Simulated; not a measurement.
Cell and atoms are relaxed with the symmetry kept. Start:

```
Zr Ge Se
1.0
     3.70600    0.00000    0.00000
     0.00000    3.70600    0.00000
     0.00000    0.00000    8.27100
Zr Ge Se
2 2 2
Direct
  0.00000 0.50000 0.26300
  0.50000 0.00000 0.73700
  0.00000 0.00000 0.00000
  0.50000 0.50000 0.00000
  0.00000 0.50000 0.62000
  0.50000 0.00000 0.38000
```

Level of theory: DFT PBEsol, scalar-relativistic, plane waves, PAW.

Settings: cutoff 420 eV, Γ-centred mesh 10×10×4 on the computed 6-atom cell, Gaussian smearing of 0.10 eV; no spin polarisation.

Question: What does it relax to?

Answer: The volume drops by 0.27 Å³/atom to 18.67 Å³/atom, and the energy falls by 1.6 meV/atom. Final structure:
```
Zr Ge Se
1.0
     3.68056    0.00000    0.00000
     0.00000    3.68056    0.00000
     0.00000    0.00000    8.26831
Zr Ge Se
2 2 2
Direct
  0.00000 0.50000 0.26310
  0.50000 0.00000 0.73690
  0.00000 0.00000 0.00000
  0.50000 0.50000 0.00000
  0.00000 0.50000 0.61995
  0.50000 0.00000 0.38005
```

Course of the relaxation (steps run on the plane waves of an earlier cell, and the basis is chosen afresh near the end, so energy and pressure can step there; trial steps that raised the energy were taken back; energies are free energies):

```
step E − E_final (meV/atom) largest force component (eV/Å) P (GPa) V (Å³/atom)
   1                     1.6                           0.042    -1.63        18.93
   2                     1.8                           0.045     1.96        18.36
   3                     0.0                           0.011    -0.21        18.70
   4                     0.0                           0.003     0.02        18.66
   5                     0.0                           0.006    -0.01        18.67
   6                     0.0                           0.000     0.00        18.67
   7                     0.0                           0.000     0.00        18.67
```

Timing: a run of the PBEsol cell relaxation behind this (6 atoms in its input) took 2.8 min of wall time on one thread of Arm Neoverse V2, with a peak memory of 0.58 GiB. Command: `dft run input.yaml --threads 1 --pin off --max-ram 2560MiB --backend cpu --events-out ev --progress --plain --runs-dir out`. The host was shared with other jobs. The program was a development build.
